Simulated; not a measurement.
Runs of the program on MnSe. It takes space group F-43m (No. 216, cubic). Conventional cell: a = 5.820 Å, b = 5.820 Å, c = 5.820 Å, α = 90.00°, β = 90.00°, γ = 90.00°. Around Se (site symmetry -43m) lie 4 Mn at 2.52 Å. Mn (site symmetry -43m) is surrounded by 4 Se at 2.52 Å.

| task | level | spin | U | fixed moment (μB) | k mesh | hubbard projectors | double counting | points for each segment of the path | gap on the mesh (eV) | pressure (GPa) | moment (μB) |
| --- | --- | --- | --- | --- | --- | --- | --- | --- | --- | --- | --- |
| projected density of states | LDA+U | collinear, ferromagnetic start | Mn d U = 2 eV | - | 8 × 8 × 8 | ortho-atomic (the default) | fll (the default) | - | 0.26 | 0.0 | 5.00 |
| single point | PBEsol | collinear, ferromagnetic start | - | 4.0 | 7 × 7 × 7 | - | - | - | - | -6.1 | 4.00 |
| band structure | PBEsol | collinear, ferromagnetic start | - | - | 8 × 8 × 8 | - | - | 14 | none | -0.3 | 4.87 |
| single point | PBEsol | collinear, ferromagnetic start | - | 1.0 | 7 × 7 × 7 | - | - | - | - | -17.2 | 1.00 |
| projected density of states | LDA+U | collinear, ferromagnetic start | Mn d U = 1 eV | - | 8 × 8 × 8 | ortho-atomic (the default) | fll (the default) | - | none | -1.1 | (a) |
| projected density of states | LDA+U | collinear, ferromagnetic start | Mn d U = 3 eV | - | 8 × 8 × 8 | ortho-atomic (the default) | fll (the default) | - | (b) | (c) | 5.00 |
| single point | PBEsol | collinear, program default start | - | 0.0 | 7 × 7 × 7 | - | - | - | - | -18.2 | 0.00 |
| single point | PBEsol | collinear, ferromagnetic start | - | 2.0 | 7 × 7 × 7 | - | - | - | - | -14.6 | 2.00 |

Alike in all rows: potentials or basis built-in PAW; cell as given; cutoff (eV) 420; smearing fermi-dirac 0.05 eV.

Problem. Fill in the values left out.

Solution. (a) 4.95; (b) 0.60; (c) 0.8.

Caveats: the PAW data sets come from PBE, with cores solved anew for the run's functional, which leaves a small shift of forces and pressure; a cell with one magnetic atom can't hold antiferromagnetic order, which such compounds often take (some runs); the total moment is fixed, so each spin has its own Fermi level (some runs); the thresholds are loose for stress (some runs); the magnetic or orbital state may not be the lowest (some runs); the density of states is complete only up to the lowest level of the last band computed (some runs); semilocal functionals often make such compounds metallic where correlation or magnetic order opens a gap, which also shifts bond lengths (some runs).

A k mesh can miss the band edges, and the runs leave out spin-orbit coupling on Se.

A gap of «none» marks a metal or a gap under the smearing width.

Run times: 8 timed runs behind this (inputs of 2 atoms) needed 1.5 to 12 s of wall time each (median 6.1 s), on 2 threads of Arm Neoverse V2. Of these: PBEsol single point (4 runs), 1.5 to 3.6 s each; PBEsol band structure, 12 s. Launch command: `dft run input.yaml --threads 2 --pin off --max-ram 5632MiB --backend cpu --events-out ev --progress --plain --runs-dir out`. This isn't a like-for-like benchmark. The hosts were shared, and the program was a development build.
